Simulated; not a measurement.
Input and command of a plane-wave DFT calculation:

```yaml
crystal:
  lattice:
    - [9.67, 0.0, 0.0]
    - [0.0, 6.4737, 0.0]
    - [-2.0407610339, 0.0, 9.4644819405]
  atoms:
    - { symbol: Ti, position: [0.25088, 0.0767, 0.13332], spin: 1.0 }
    - { symbol: Ti, position: [0.74912, 0.5767, 0.36668], spin: 1.0 }
    - { symbol: Ti, position: [0.74912, 0.9233, 0.86668], spin: 1.0 }
    - { symbol: Ti, position: [0.25088, 0.4233, 0.63332], spin: 1.0 }
    - { symbol: Cl, position: [0.18975, 0.39226, 0.07654] }
    - { symbol: Cl, position: [0.81025, 0.89226, 0.42346] }
    - { symbol: Cl, position: [0.81025, 0.60774, 0.92346] }
    - { symbol: Cl, position: [0.18975, 0.10774, 0.57654] }
    - { symbol: Cl, position: [0.07718, 0.91674, 0.19569] }
    - { symbol: Cl, position: [0.92282, 0.41674, 0.30431] }
    - { symbol: Cl, position: [0.92282, 0.08326, 0.80431] }
    - { symbol: Cl, position: [0.07718, 0.58326, 0.69569] }
    - { symbol: Cl, position: [0.30678, 0.92028, 0.95533] }
    - { symbol: Cl, position: [0.69322, 0.42028, 0.54467] }
    - { symbol: Cl, position: [0.69322, 0.07972, 0.04467] }
    - { symbol: Cl, position: [0.30678, 0.57972, 0.45533] }
    - { symbol: Cl, position: [0.43145, 0.07485, 0.30888] }
    - { symbol: Cl, position: [0.56855, 0.57485, 0.19112] }
    - { symbol: Cl, position: [0.56855, 0.92515, 0.69112] }
    - { symbol: Cl, position: [0.43145, 0.42515, 0.80888] }
basis:
  ecutwfc: 420
kpoints:
  mp_grid: { grid: [2, 4, 2] }
hamiltonian:
  xc: pbe
  dispersion: d3bj
scf:
  occupations: { method: gaussian, width: 0.1 }
  lower_state_search: "off"
output:
  forces: true
  stress: true
  eigenvalues: true
  populations: true
magnetization:
  spin_polarized: true
```

```bash
dft run input.yaml --threads 4 --pin off --max-ram 10240MiB --backend cpu --events-out ev --progress --plain --runs-dir out
```

Processor: Intel(R) Xeon(R) Processor @ 2.50GHz (Skylake/Cascade Lake), 4 threads, on a host shared with other jobs.

Q: Estimate time, memory and problem size.

A: About 2.9 min on 4 threads of Intel(R) Xeon(R) Processor @ 2.50GHz (Skylake/Cascade Lake), on a shared host, peak memory 2.3 GiB. It solves 102 bands at 12 k points (the mesh reduced by the symmetry that the task leaves, which can be less than the crystal's) with about 11593 plane waves, in 14 SCF iterations.
